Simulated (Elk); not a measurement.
Tb: computed DOS

```xyz
2
Lattice="3.6725 0.0000 0.0000 -1.8362 3.1805 0.0000 0.0000 0.0000 5.6014" Properties=species:S:1:pos:R:3 pbc="T T T"
Tb    0.0000    2.1203    1.4004
Tb    1.8362    1.0602    4.2011
```

The conventional cell has a = 3.672 Å, b = 3.672 Å, c = 5.601 Å, α = 90.00°, β = 90.00°, γ = 120.00°. Around Tb (atom 1) lie 12 Tb at 3.51 to 3.67 Å.

Structure from Materials Project entry mp-18 (possibly hypothetical), not relaxed further.

Semilocal functionals without a Hubbard term describe localised f shells poorly; where the shell is localised, the real material differs.

Runs of this kind can end on a higher state of the open shell or of the magnetic order, so this needn't be the ground state of the method.

Spin–orbit coupling is left out, though it moves levels of the heavy atoms by tenths of an eV or more.

Computed with DFT, PBE, all-electron APW+lo, Dirac cores, scalar-relativistic bands in Elk 11.2.3 with local patches.

Settings: a Γ-centred 10×10×6 k mesh, Fermi–Dirac smearing of 0.0816 eV, R·Kmax = 8 on the mean sphere radius, lmax = 10, spin-polarised from start moments Tb1 up, Tb2 up, ending with a cell moment of 12.10 μB; no run of a second program bears this one out, and levels, gaps and moments can depend on Elk's basis and start.

States per eV and cell, averaged over 0.4 eV, from -5.1 to 3.9 eV, with energies (bin centres) from the Fermi level; empty bins are left out. The partial columns, the largest 4 alone, are parts inside the muffin-tin spheres by angular momentum, or the part between the spheres (interstitial), summed over atoms of an element and both spins.

```json
{"E (eV)": "-5.0", "spin-up": "0.01", "spin-down": "0.00", "Tb f": "0.00", "interstitial": "0.01", "Tb d": "0.00", "Tb p": "0.00"}
{"E (eV)": "-4.7", "spin-up": "0.06", "spin-down": "0.00", "Tb f": "0.00", "interstitial": "0.04", "Tb d": "0.00", "Tb p": "0.00"}
{"E (eV)": "-4.3", "spin-up": "5.36", "spin-down": "0.02", "Tb f": "5.16", "interstitial": "0.16", "Tb d": "0.00", "Tb p": "0.00"}
{"E (eV)": "-3.9", "spin-up": "19.09", "spin-down": "0.07", "Tb f": "18.74", "interstitial": "0.34", "Tb d": "0.01", "Tb p": "0.01"}
{"E (eV)": "-3.5", "spin-up": "7.64", "spin-down": "0.11", "Tb f": "7.37", "interstitial": "0.29", "Tb d": "0.01", "Tb p": "0.01"}
{"E (eV)": "-3.1", "spin-up": "3.67", "spin-down": "0.15", "Tb f": "3.37", "interstitial": "0.33", "Tb d": "0.02", "Tb p": "0.02"}
{"E (eV)": "-2.7", "spin-up": "1.56", "spin-down": "0.20", "Tb f": "1.22", "interstitial": "0.37", "Tb d": "0.03", "Tb p": "0.03"}
{"E (eV)": "-2.3", "spin-up": "0.58", "spin-down": "0.27", "Tb f": "0.02", "interstitial": "0.54", "Tb d": "0.09", "Tb p": "0.04"}
{"E (eV)": "-2.0", "spin-up": "0.85", "spin-down": "0.38", "Tb f": "0.01", "interstitial": "0.77", "Tb d": "0.20", "Tb p": "0.05"}
{"E (eV)": "-1.6", "spin-up": "0.94", "spin-down": "0.66", "Tb f": "0.02", "interstitial": "0.97", "Tb d": "0.34", "Tb p": "0.07"}
{"E (eV)": "-1.2", "spin-up": "1.14", "spin-down": "0.96", "Tb f": "0.04", "interstitial": "1.22", "Tb d": "0.58", "Tb p": "0.08"}
{"E (eV)": "-0.8", "spin-up": "1.05", "spin-down": "1.19", "Tb f": "0.11", "interstitial": "1.22", "Tb d": "0.71", "Tb p": "0.08"}
{"E (eV)": "-0.4", "spin-up": "1.27", "spin-down": "3.76", "Tb f": "2.45", "interstitial": "1.46", "Tb d": "0.92", "Tb p": "0.13"}
{"E (eV)": "0.0", "spin-up": "1.86", "spin-down": "9.34", "Tb f": "8.16", "interstitial": "1.71", "Tb d": "1.10", "Tb p": "0.18"}
{"E (eV)": "0.4", "spin-up": "1.10", "spin-down": "11.35", "Tb f": "10.28", "interstitial": "1.19", "Tb d": "0.83", "Tb p": "0.12"}
{"E (eV)": "0.7", "spin-up": "0.91", "spin-down": "12.78", "Tb f": "11.16", "interstitial": "1.35", "Tb d": "1.00", "Tb p": "0.16"}
{"E (eV)": "1.1", "spin-up": "1.80", "spin-down": "4.59", "Tb f": "3.24", "interstitial": "1.54", "Tb d": "1.40", "Tb p": "0.19"}
{"E (eV)": "1.5", "spin-up": "2.12", "spin-down": "0.83", "Tb f": "0.15", "interstitial": "1.28", "Tb d": "1.36", "Tb p": "0.15"}
{"E (eV)": "1.9", "spin-up": "1.85", "spin-down": "1.45", "Tb f": "0.14", "interstitial": "1.36", "Tb d": "1.63", "Tb p": "0.15"}
{"E (eV)": "2.3", "spin-up": "1.47", "spin-down": "2.21", "Tb f": "0.16", "interstitial": "1.48", "Tb d": "1.86", "Tb p": "0.15"}
{"E (eV)": "2.7", "spin-up": "0.83", "spin-down": "1.91", "Tb f": "0.11", "interstitial": "1.05", "Tb d": "1.47", "Tb p": "0.10"}
{"E (eV)": "3.1", "spin-up": "0.68", "spin-down": "1.65", "Tb f": "0.08", "interstitial": "0.83", "Tb d": "1.34", "Tb p": "0.07"}
{"E (eV)": "3.4", "spin-up": "0.71", "spin-down": "0.92", "Tb f": "0.05", "interstitial": "0.53", "Tb d": "1.01", "Tb p": "0.04"}
{"E (eV)": "3.8", "spin-up": "0.75", "spin-down": "0.66", "Tb f": "0.04", "interstitial": "0.42", "Tb d": "0.92", "Tb p": "0.02"}
```

Problem. Which of the resolved shells contributes most within 0.3 eV of the Fermi level?

Solution. Tb f, with 75 % of all states there; Tb d follows with 9 %.

Problem. Where is the centre of the filled Tb f states between -15 eV and the top of the filled states?

Solution. -3.25 eV from the Fermi level.

The Elk run behind this (2 atoms in its input) took 7.9 min (wall time) on one thread (processor not recorded).
